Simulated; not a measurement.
# Debugging a calculation of Co$_{3}$W

The input below was meant for crystalline Co$_{3}$W, with r2SCAN, plane waves and PAW.

```yaml
crystal:
  lattice:
    - [3.5668730067, 0.0, 0.0]
    - [0.0, 3.5668730067, 0.0]
    - [0.0, 0.0, 3.5668730067]
  atoms:
    - { symbol: Co, position: [0.5, 0.5, 0.0], spin: -0.53 }
    - { symbol: Co, position: [0.5, 0.0, 0.5], spin: -0.53 }
    - { symbol: Co, position: [0.0, 0.5, 0.5], spin: -0.53 }
    - { symbol: W, position: [0.0, 0.0, 0.0], spin: 0.2 }
basis:
  ecutwfc: 500
kpoints:
  mp_grid: { grid: [12, 12, 12] }
hamiltonian:
  xc: r2scan
scf:
  occupations: { method: gaussian, width: 0.1 }
  n_extra_bands: 0
output:
  forces: true
  stress: true
  eigenvalues: true
  populations: true
magnetization:
  spin_polarized: true
```

Command:

```bash
dft run input.yaml --threads 1 --pin off --max-ram 2560MiB --backend cpu --events-out ev --progress --plain --runs-dir out
```

Output, shortened:

```text
Error: inconsistent input (scf.n_extra_bands): n_bands = 33 cannot host the net starting moment |Σ_I m_I| = 1.3900 μB: with N_el = 65 the majority spin channel must hold (N_el + |M|)/2 = 33.1950 electrons at no more than one per band — at least 34 bands (33 bands cap the reachable moment at 2·n_bands − N_el = 1.0000 μB); raise scf.n_extra_bands until at least 34 bands are solved (omitted, it auto-derives to 41)
```

Task: What is wrong, and how is it cured?

Result: The fault is too few bands for the starting moment. The majority spin channel needs (N + |M|)/2 bands for N electrons and a moment M. The cure is more bands.

The change to the input (which also takes the starting moments of the reference run):

```diff
 crystal:
   atoms:
-    - { symbol: Co, position: [0.5, 0.5, 0.0], spin: -0.53 }
-    - { symbol: Co, position: [0.5, 0.0, 0.5], spin: -0.53 }
-    - { symbol: Co, position: [0.0, 0.5, 0.5], spin: -0.53 }
-    - { symbol: W, position: [0.0, 0.0, 0.0], spin: 0.2 }
+    - { symbol: Co, position: [0.5, 0.5, 0.0], spin: -0.54 }
+    - { symbol: Co, position: [0.5, 0.0, 0.5], spin: -0.54 }
+    - { symbol: Co, position: [0.0, 0.5, 0.5], spin: -0.54 }
+    - { symbol: W, position: [0.0, 0.0, 0.0], spin: 0.21 }
 scf:
-  n_extra_bands: 0
```

The mended run converges, with a pressure of -0.55 GPa, site moments (μB) Co -0.48 (×3), W +0.18.

Time of the mended run: 2.5 min on 1 thread of Intel(R) Xeon(R) Processor @ 2.50GHz (Skylake/Cascade Lake), on a shared host, peak memory 0.7 GiB.